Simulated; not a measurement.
Runs of the program on In. The structure is hexagonal, space group P6_3/mmc (No. 194). The conventional cell has a = 3.335 Å, b = 3.335 Å, c = 5.509 Å, α = 90.00°, β = 90.00°, γ = 120.00°. In (site symmetry -6m2) is surrounded by 12 In at 3.34 to 3.36 Å. This isn't the form of In at room conditions, which is tetragonal.

```tsv
task	level	potentials or basis	cutoff (eV)	smearing	pressure (GPa)
band structure	r2SCAN	all-electron LAPW, scalar-relativistic	168	fermi-dirac 0.05 eV	-0.2
single point	PBEsol	all-electron LAPW, scalar-relativistic	168	gaussian 0.02 eV	-1.5
band structure	PBEsol	all-electron LAPW, inner shells corrected to Dirac's equation	168	fermi-dirac 0.05 eV	-1.4
band structure	PBEsol	all-electron LAPW, non-relativistic	167	fermi-dirac 0.05 eV	(a)
```

Alike in all rows: no spin polarisation; cell as given; k mesh 9 × 9 × 5; basis error allowed 0.001 eV/atom.

Task: Fill in the values left out.

Result: (a) -1.1.

Caveats: relativity is left out, which matters for the heavier elements (some runs).

Not every run made on this cell is shown here.

Run times: 4 timed runs behind this (inputs of 2 atoms) took 12 to 26 s of wall time each, on one thread of various Arm Neoverse and Intel Xeon processors. The hosts were shared, so the times are rough. The program was a development build.
